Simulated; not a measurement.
## K-39 NMR of the central transition in KRb₂ScF₆

Cell: a Materials Project structure (computed, not necessarily an observed phase).

Space group P2_1/c (No. 14); a = 6.3073, b = 6.3691, c = 10.9402 Å, β = 125.09°.

| site | Wyckoff | site symmetry | x | y | z |
| --- | --- | --- | --- | --- | --- |
| K | 2d | -1 | 0.5000 | 0.0000 | 0.5000 |
| Rb | 4e | 1 | 0.7567 | 0.5336 | 0.7499 |
| Sc | 2a | -1 | 0.0000 | 0.0000 | 0.0000 |
| F9 | 4e | 1 | 0.1406 | 0.2434 | 0.4601 |
| F13 | 4e | 1 | 0.7759 | 0.3154 | 0.5325 |
| F17 | 4e | 1 | 0.2880 | 0.0227 | 0.2198 |

One atom of each set is listed.

Method: Kohn–Sham DFT, r2SCAN, plane waves and PAW, scalar-relativistic, 500 eV cutoff, Γ-centred 5×4×3 k-points, Fermi–Dirac smearing 0.02 eV.

K-39 has I = 3/2 and Q = 60.30 mb (Pyykkö 2018); at 7.05 T its Larmor frequency is ν₀ = 14.0 MHz. Only the quadrupole interaction is simulated: positions count from each site's isotropic chemical shift, and J coupling is left out, as are shift anisotropy and dipolar coupling, which fast spinning averages.

Question: Give C_Q, η, the quadrupolar product P_Q = |C_Q|(1 + η²/3)^½, the second-order isotropic shift and the breadth of the pattern (fast magic-angle spinning) for each K site.

Answer: 

```csv
site,first shell,C_Q (MHz),η,P_Q (MHz),δ_QIS (ppm),breadth (kHz)
K,6 F at 2.55–2.57 Å,0.511,0.60,0.541,-37.2,1.21
```

δ_QIS = −(ν_Q²/30ν₀²)[I(I+1) − 3/4](1 + η²/3) × 10⁶ ppm with ν_Q = 3|C_Q|/[2I(2I−1)]; it falls as 1/B₀² in ppm, and the breadth as 1/B₀ in kHz.

Hardware: 1 thread of Arm Neoverse V1 (aarch64; 8 cores open to the job, memory cap 2.5 GiB, no GPU), a shared host with a load of 0.5 a core. Wall time 3.5 min, CPU time 3.5 min, peak memory 1.7 GiB.
